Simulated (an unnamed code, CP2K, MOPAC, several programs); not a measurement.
Energy against volume for SrGaGeH (P3m1) from a database of computed structures, at fixed shape and fractional coordinates, computed by several methods (PBE and r2SCAN, where shown, with plane waves in the unnamed code); the cell shown is that of r2SCAN. With free coordinates or axes held, a curve is too stiff, and on another method's shape its minimum isn't the method's own volume. Space group P3m1 (No. 156), trigonal; a = 4.215 Å, c = 4.982 Å in the conventional setting, 19.16 Å³ an atom. Around Sr lie 3 H at 2.48 Å and 6 Ge at 3.27–3.71 Å; around Ga lie 1 H at 1.73 Å and 3 Ge at 2.50 Å; around Ge lie 3 Ga at 2.50 Å and 6 Sr at 3.27–3.71 Å; around H lie 1 Ga at 1.73 Å and 3 Sr at 2.48 Å. Spin-unpolarised throughout; all numbers are computed. Energies count from each curve's lowest point; fits are third-order Birch-Murnaghan.

```yaml
crystal:
  lattice:
    - [4.21457, 0.00000, 0.00000]
    - [-2.10729, 3.64993, 0.00000]
    - [0.00000, 0.00000, 4.98237]
  atoms:
    - { symbol: Sr, position: [0.33333, 0.66667, 0.00279] }
    - { symbol: Ga, position: [0.66667, 0.33333, 0.55798] }
    - { symbol: Ge, position: [0.00000, 0.00000, 0.44031] }
    - { symbol: H, position: [0.66667, 0.33333, 0.90452] }
```

PM7 (MOPAC), on the shape of the cell shown, as a cluster of 72 atoms at the zone centre:
```
V (Å³/atom)  E (meV/atom)
     16.862        367.80
     18.011        162.70
     19.161         51.82
     20.310          8.07
     21.460          0.00
```
The lowest point is an end point, so the minimum isn't bracketed.

PBE/DZVP (CP2K), on the shape of the cell shown:
```csv
V (Å³/atom),E (meV/atom)
16.862,93.81
18.011,30.48
19.161,2.43
20.310,0.00
21.460,16.12
```
V₀ = 19.85 Å³ an atom and B₀ = 50 GPa.

Task: r2SCAN, on the shape of its own relaxed cell, gives
```
V (Å³/atom)  E (meV/atom)
     18.011         13.99
     18.586          3.30
     19.161          0.00
     19.736          3.00
     20.310         11.37
```
What equilibrium volume and bulk modulus follow?

Result: V₀ = 19.16 Å³ an atom and B₀ = 58 GPa.

Task: PBE, on the shape of its own relaxed cell, gives
```tsv
V (Å³/atom)	E (meV/atom)
18.432	12.56
19.020	2.94
19.608	0.00
20.196	2.71
20.785	10.14
```
What equilibrium volume and bulk modulus follow?

Result: V₀ = 19.60 Å³ an atom and B₀ = 51 GPa.

PBE/SZV (CP2K), on the shape of the cell shown:

| V (Å³/atom) | E (meV/atom) |
| --- | --- |
| 16.862 | 194.26 |
| 18.011 | 90.33 |
| 19.161 | 31.03 |
| 20.310 | 3.96 |
| 21.460 | 0.00 |

The lowest point is an end point, so the minimum isn't bracketed.

Wall times, where recorded: PBE single point in the unnamed code (5 runs, 4 atoms), 2.8 to 3.2 s each on 2 threads; r2SCAN single point in the unnamed code (5 runs, 4 atoms), 6.7 to 7.3 s each on 2 threads. They ran on Arm Neoverse V1. Each time covers all that its run computed. The hosts were shared, and the unnamed code was a development build.
